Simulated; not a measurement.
Calculated field gradients at the nuclei for Mg3C2O7

The cell is a computed structure from the Materials Project (it need not be an observed phase), atoms as given.

Space group I-42m (No. 121); a = 8.9252, c = 8.1444 Å.

| site | Wyckoff | site symmetry | x | y | z |
| --- | --- | --- | --- | --- | --- |
| Mg1 | 8g | .2. | 0.0000 | 0.2827 | 0.5000 |
| Mg3 | 4d | -4.. | 0.5000 | 0.0000 | 0.2500 |
| C | 8i | ..m | 0.2391 | 0.2391 | 0.2196 |
| O11 | 16j | 1 | 0.2918 | 0.1142 | 0.2738 |
| O13 | 8i | ..m | 0.3136 | 0.3136 | 0.1060 |
| O23 | 4c | 222. | 0.0000 | 0.5000 | 0.0000 |

One atom of each set is listed; the run and its k-mesh use a cell of 24 atoms with edges of 7.51, 7.51, 7.51 Å.

The numbers come from a DFT calculation (PBE, plane waves and PAW, scalar-relativistic, 420 eV cutoff, Γ-centred 4×4×4 k-points, Fermi–Dirac smearing 0.02 eV).

V_zz is the principal component of the electric field gradient with the largest magnitude, η = (V_xx − V_yy)/V_zz and C_Q = eQV_zz/h.

25Mg: I = 5/2, Q = 199.4 mb; ¹⁷O: I = 5/2, Q = -25.58 mb. Quadrupole moments are those of Pyykkö's year-2017 table.

```tsv
site	atoms	first shell	V_zz (10²¹ V/m²)	η	C_Q (MHz)
Mg1	4	5 O at 1.94–2.11 Å	0.74	0.35	3.59
Mg3	2	6 O at 2.04–2.13 Å	-2.64	0.00	-12.7
C	4	3 O at 1.29–1.32 Å	2.03	0.26	–
O11	8	1 C at 1.29 Å, 2 Mg at 2.11–2.13 Å; also 1 Mg at 3.04 Å	12.78	0.65	-7.91
O13	4	1 C at 1.32 Å, 2 Mg at 2.06 Å	13.34	0.36	-8.25
O23	2	4 Mg at 1.94–2.04 Å	-3.43	0.05	2.12
```

An axis of threefold or higher order runs through Mg3, so V_zz lies along it and η is zero. At O11 and O13 V_zz points along its shortest bond, to C (within 2°) in each case. At C V_zz stands upright on the plane through its three neighbours (within 1°).

C has no stable isotope with a ground-state quadrupole moment in the table, so no C_Q is given.

The largest force is 0.3 eV/Å, so the atoms aren't at the calculated equilibrium and relaxing them would move these values.

Timing: the run behind this (24 atoms in its input) took 49 s (wall time) on one thread of Intel Xeon Platinum 8488C (Sapphire Rapids). The command was `dft run input.yaml --threads 1 --pin off --max-ram 2560MiB --backend cpu --events-out ev --progress --plain --runs-dir out`. The host was shared with other jobs. The program was a development build.
